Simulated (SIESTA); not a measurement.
**Moving the functional in SiO2**

```
CELL_PARAMETERS angstrom
4.98200 0.00000 0.00000
0.00000 4.98200 0.00000
0.00000 0.00000 6.96300
ATOMIC_POSITIONS crystal
Si 0.79897 0.20103 0.75000
Si 0.70103 0.70103 0.50000
Si 0.20103 0.79897 0.25000
Si 0.29897 0.29897 0.00000
O 0.10347 0.23989 0.82187
O 0.26011 0.60347 0.07187
O 0.89653 0.76011 0.32187
O 0.73989 0.39653 0.57187
O 0.60347 0.26011 0.92813
O 0.76011 0.89653 0.67813
O 0.39653 0.73989 0.42813
O 0.23989 0.10347 0.17813
```

Kept alike: task band structure; k mesh 6 × 6 × 4; occupations fermi-dirac, width 0.05 eV; no spin polarisation. Program: SIESTA, potentials by row: files PseudoDojo sr-lda-0.4.1-standard, DZP (energy shift 0.003 Ry) (LDA); files PseudoDojo sr-pbe-0.4.1-standard, DZP (energy shift 0.003 Ry) (PBE); files PseudoDojo sr-pbesol-0.4.1-standard, DZP (energy shift 0.003 Ry) (PBEsol). The mesh is that of the run's cell of 12 atoms. No spin-orbit coupling.

| run | band gap (eV) | pressure (GPa) |
| --- | --- | --- |
| A | 6.040 | 5.97 |
| B | 5.941 | 1.31 |
| C | 6.088 | 8.54 |

Pressure is positive in compression. Gaps are the smaller of the mesh's and the band path's.

Q: The runs differ in the functional (and the potentials named above) alone: LDA; PBE; PBEsol. Which run is which?

A: Run A is PBEsol; run B is LDA; run C is PBE. The band gap runs from 5.941 (LDA) to 6.088 eV (PBE). From PBE: LDA -0.147; PBEsol -0.048. The pressure runs from 1.31 (LDA) to 8.54 GPa (PBE). From PBE: LDA -7.23; PBEsol -2.57.

Wall time of the runs with 12 atoms in the input: LDA band structure, 2.4 min; PBEsol band structure, 2.5 min; PBE band structure, 2.6 min. They ran on one thread of Arm Neoverse V1. Launch command: `siesta < SiO2.fdf > SiO2.out 2>&1`. The times give a sense of scale, and aren't a controlled comparison. The hosts were shared, so the times are rough.
